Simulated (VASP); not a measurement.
# Cs15NaBr16 (a cell with a defect) in VASP: single point with PBE

Aim: the single point of Cs15NaBr16 (a cell with a defect) with PBE.

Everything below comes from runs of VASP 6.6.1. Logs are shortened: lines on timing, memory, paths and dates and some standing lists are left out, and cuts for length are marked.

**1. The cell of the first run**

The cell holds a defect, 32 atoms: a = 12.407 Å, b = 12.407 Å, c = 12.407 Å, α = 60.00°, β = 60.00°, γ = 60.00°.

**2. Single point, PBE**

INCAR reads:

```
  ALGO = Normal
  EDIFF = 1E-6
  ENCUT = 400
  GGA = PE
  GGA_COMPAT = F
  ISIF = 2
  ISMEAR = 0
  LASPH = T
  LCHARG = F
  LREAL = Auto
  LWAVE = F
  NBANDS = 149
  NELM = 120
  PREC = Accurate
  SIGMA = 0.01
```

KPOINTS reads:

```
k-points
0
Gamma
  2 2 2
```

POSCAR reads:

```
Cs15NaBr16
1.0
    8.7730137509      8.7730137509      0.0000000000
    8.7730137509      0.0000000000     -8.7730137509
    0.0000000000      8.7730137509     -8.7730137509
Na Cs Br
1 15 16
Direct
    0.5000000000      1.0000000000      1.0000000000
    0.5000000000      0.0000000000      0.5000000000
    0.5000000000      0.5000000000      0.0000000000
    0.5000000000      0.5000000000      0.5000000000
    0.7500000000      0.2500000000      0.2500000000
    0.0000000000      1.0000000000      1.0000000000
    0.7463838619      0.2463838619      0.7536161381
    0.0000000000      0.0000000000      0.5000000000
    0.7463838619      0.7536161381      0.2463838619
    0.0000000000      0.5000000000      0.0000000000
    0.7463838619      0.7536161381      0.7536161381
    0.0000000000      0.5000000000      0.5000000000
    0.2536161381      0.2463838619      0.2463838619
    0.2536161381      0.2463838619      0.7536161381
    0.2536161381      0.7536161381      0.2463838619
    0.2500000000      0.7500000000      0.7500000000
    0.3794929941      0.8794929941      0.8794929941
    0.3794929941      0.8794929941      0.3615210178
    0.3794929941      0.3615210178      0.8794929941
    0.3794759990      0.3735080003      0.3735080003
    0.6205070059      0.1205070059      0.1205070059
    0.8615210178      0.8794929941      0.8794929941
    0.6205070059      0.1205070059      0.6384789822
    0.8735080003      0.8794759990      0.3735080003
    0.6205070059      0.6384789822      0.1205070059
    0.8735080003      0.3735080003      0.8794759990
    0.6205240010      0.6264919997      0.6264919997
    0.8735080003      0.3735080003      0.3735080003
    0.1384789822      0.1205070059      0.1205070059
    0.1264919997      0.1205240010      0.6264919997
    0.1264919997      0.6264919997      0.1205240010
    0.1264919997      0.6264919997      0.6264919997
```

Potentials or basis: VASP PAW PBE potentials, release 64 (Na_pv, Cs_sv, Br).

The run is started by

```
> cat potpaw_PBE.64/Na_pv/POTCAR potpaw_PBE.64/Cs_sv/POTCAR potpaw_PBE.64/Br/POTCAR > POTCAR
> mpirun -np 1 vasp_std > vasp.out
```

OUTCAR:

```text
EDIFF = 1E-6
   ENCUT = 400
   GGA = PE
   ISIF = 2
   ISMEAR = 0
   LASPH = T
   LREAL = Auto
   NELM = 120
   PREC = Accurate

 ion  position               nearest neighbor table
   1  0.500  0.000  0.000-
   2  0.500  0.000  0.500-
   3  0.500  0.500  0.000-
   4  0.500  0.500  0.500-
   5  0.750  0.250  0.250-
   6  0.000  0.000  0.000-
[... 24 lines left out ...]
  31  0.126  0.626  0.121-
  32  0.126  0.626  0.626-

  LATTYP: Found a face centered cubic cell.
 ALAT       =    17.5460275018

  Lattice vectors:

 A1 = (   8.7730137509,   8.7730137509,   0.0000000000)
 A2 = (   8.7730137509,   0.0000000000,  -8.7730137509)
 A3 = (   0.0000000000,   8.7730137509,  -8.7730137509)

Analysis of symmetry for initial positions (statically):
=====================================================================
 Subroutine PRICEL returns:
 Original cell was already a primitive cell.

 Routine SETGRP: Setting up the symmetry group for a
 face centered cubic supercell.

 Subroutine GETGRP returns: Found 48 space group operations
 (whereof  8 operations were pure point group operations)
 out of a pool of 48 trial point group operations.

The static configuration has the point symmetry D_2h.
 The point group associated with its full space group is O_h .

Analysis of symmetry for dynamics (positions and initial velocities):
=====================================================================
 Subroutine PRICEL returns:
 Original cell was already a primitive cell.

 Routine SETGRP: Setting up the symmetry group for a
 face centered cubic supercell.

 Subroutine GETGRP returns: Found 48 space group operations
 (whereof  8 operations were pure point group operations)
 out of a pool of 48 trial point group operations.

The dynamic configuration has the point symmetry D_2h.
 The point group associated with its full space group is O_h .

 Subroutine INISYM returns: Found 48 space group operations
 (whereof  8 operations are pure point group operations),
 and found     1 'primitive' translations

----------------------------------------------------------------------------------------

                                     Primitive cell

  volume of cell :    1350.4435
[... 128 lines left out ...]
   LREAL  =      T    real-space projection
   EDIFFG = 0.1E-04   stopping-criterion for IOM
   NSW    =      0    number of steps for IOM
   IBRION =     -1    ionic relax: 0-MD 1-quasi-New 2-CG
   NFREE  =      0    steps in history (QN), initial steepest desc. (CG)
   ISIF   =      2    stress and relaxation
   ISYM   =      2    0-nonsym 1-usesym 2-fastsym
   POTIM  = 0.5000    time-step for ionic-motion
   TEBEG  =    0.0;   TEEND  =   0.0 temperature during run
   PSTRESS=    0.0 pullay stress
   NELECT =     254.0000    total number of electrons
   NUPDOWN=      -1.0000    fix difference up-down
   EMIN   =  10.00;   EMAX   =-10.00  energy-range for DOS
   EFERMI =   0.00;   METHOD = LEGACY
   ISMEAR =     0;   SIGMA  =   0.01  broadening in eV -4-tet -1-fermi 0-gaus
   EFERMI_NEDOS =   21; number of points for ismear=-14 and -15
   IALGO  =     38    algorithm
   IMIX   =      4    mixing-type and parameters
     AMIX     =   0.40;   BMIX     =  1.00
     AMIX_MAG =   1.60;   BMIX_MAG =  1.00
  volume/ion in A,a.u.               =      42.20       284.79
  Fermi-wavevector in a.u.,A,eV,Ry     =   0.937981  1.772527 11.970513  0.879808
  Thomas-Fermi vector in A             =   2.065146
   LORBIT       =      0    0 simple, 1 ext, 2 COOP (PROOUT), +10 PAW based schemes
   GGA     = PE    functional components
   LHFCALC =     F    Hartree Fock is set to
   AEXX    =    0.0000 exact exchange contribution
   IVDW    =     0    specifies the selected vdW correction
   LEPSILON=     F    determine dielectric tensor
   LRPA    =     F    only Hartree local field effects (RPA)
 non-spin polarized calculation
 Gauss-broadening in eV      SIGMA  =   0.01
  energy-cutoff  :      400.00
  volume of cell :     1350.44
 maximum number of plane-waves:     24564
 NGX is ok and might be reduce to    84
   NGX = 41   NGY = 41   NGZ = 41

 number of electron     254.0000036 magnetization

 Free energy of the ion-electron system (eV)
  ---------------------------------------------------
  ext. energy  EPLUGINS =         0.00000000
  ---------------------------------------------------
  free energy    TOTEN  =       -95.74497979 eV

  energy without entropy =      -95.74497979  energy(sigma->0) =      -95.74497979

 E-fermi :  -0.6010     XC(G=0):  -7.6779

 val. band max:       -0.6770355511   @ k =   0.0000   0.0000   0.0000
 cond. band min:       3.2196667173   @ k =   0.0000   0.0000   0.0000
 fundamental gap:      3.8967022685
 Fermi energy:        -0.6009757054

 k-point     1 :       0.0000    0.0000    0.0000
  band No.  band energies     occupation
      1     -23.9896      2.00000
      2     -23.9896      2.00000
      3     -23.9896      2.00000
      4     -20.6956      2.00000
      5     -20.6862      2.00000
      6     -20.6487      2.00000
[... 415 lines left out ...]
    138       5.0601      0.00000
    139       5.0601      0.00000
 [bands above 139 left out]

------------------------ aborting loop because EDIFF is reached ----------------------------------------

  FORCE on cell =-STRESS in cart. coord.  units (eV):
  Direction    XX          YY          ZZ          XY          YZ          ZX
  --------------------------------------------------------------------------------------
  -------------------------------------------------------------------------------------
  Total       -1.7577983     -1.7577983     -1.7577983      0.0000000      0.0000000      0.0000000
  in kB       -2.0854665     -2.0854665     -2.0854665      0.0000000      0.0000000      0.0000000
  external PRESSURE =      -2.0854665 kB  Pullay stress =       0.0000000 kB

 VOLUME and BASIS-vectors are now :
 -----------------------------------------------------------------------------
  energy-cutoff  :      400.00
  volume of cell :     1350.44
      direct lattice vectors                 reciprocal lattice vectors
     8.773013751  8.773013751  0.000000000     0.056992958  0.056992958  0.056992958
     8.773013751  0.000000000 -8.773013751     0.056992958 -0.056992958 -0.056992958
     0.000000000  8.773013751 -8.773013751    -0.056992958  0.056992958 -0.056992958

 POSITION                                       TOTAL-FORCE (eV/Angst)
 -----------------------------------------------------------------------------------
      4.38651      4.38651      0.00000         0.000000      0.000000      0.000000
      4.38651      8.77301     -4.38651         0.000000      0.000000      0.000000
      8.77301      4.38651     -4.38651         0.000000      0.000000      0.000000
      8.77301      8.77301     -8.77301         0.000000      0.000000      0.000000
      8.77301      8.77301     -4.38651         0.000000      0.000000      0.000000
      0.00000      0.00000      0.00000         0.000000      0.000000      0.000000
[... 24 lines left out ...]
      6.60594      2.16707     -6.55358        -0.003768      0.003768     -0.003768
      6.60594      6.60594    -10.99245        -0.003768     -0.003768      0.003768
 -----------------------------------------------------------------------------------
    total drift:                               -0.000000     -0.000000      0.000000

  FREE ENERGIE OF THE ION-ELECTRON SYSTEM (eV)
  ---------------------------------------------------
  free  energy   TOTEN  =       -95.7449797942 eV

  energy  without entropy=      -95.7449797942  energy(sigma->0) =      -95.74497979
```

stdout:

```text
POSCAR found type information on POSCAR NaCsBr
 POSCAR found :  3 types and      32 ions
 scaLAPACK will be used
 LDA part: xc-table for (Slater+PW92), standard interpolation
 POSCAR, INCAR and KPOINTS ok, starting setup
 FFT: planning ... GRIDC
 FFT: planning ... GRID_SOFT
 FFT: planning ... GRID
 WAVECAR not read
 entering main loop
```

Run time: 11 min. Hardware: 1 thread of Intel Xeon Platinum 8375C at 2.90GHz (Ice Lake), shared host; peak memory 1.2 GiB.

What came out:

```yaml
Free_energy: -95.7450 eV
Pressure: -0.2 GPa
Largest_force: 0.007 eV/Å
Band_gap_on_the_k_mesh: 3.90 eV
```

Forces in eV/Å, atoms in the order of the input:
```
Na   0.000  0.000  0.000
Cs   0.000  0.000  0.000
Cs   0.000  0.000  0.000
Cs   0.000  0.000  0.000
Cs   0.000  0.000  0.000
Cs   0.000  0.000  0.000
Cs   0.007  0.000  0.000
Cs   0.000  0.000  0.000
Cs   0.000  0.007  0.000
Cs   0.000  0.000  0.000
Cs   0.000  0.000  0.007
Cs   0.000  0.000  0.000
Cs   0.000  0.000 -0.007
Cs   0.000 -0.007  0.000
Cs  -0.007  0.000  0.000
Cs   0.000  0.000  0.000
Br   0.004  0.004 -0.004
Br   0.004 -0.004  0.004
Br  -0.004  0.004  0.004
Br  -0.004 -0.004 -0.004
Br  -0.004 -0.004  0.004
Br  -0.004 -0.004 -0.004
Br  -0.004  0.004 -0.004
Br  -0.004  0.004  0.004
Br   0.004 -0.004 -0.004
Br   0.004 -0.004  0.004
Br   0.004  0.004  0.004
Br   0.004  0.004 -0.004
Br   0.004  0.004  0.004
Br   0.004 -0.004 -0.004
Br  -0.004  0.004 -0.004
Br  -0.004 -0.004  0.004
```

Caveat: spin-orbit coupling is left out, which moves the levels of the heavy elements.
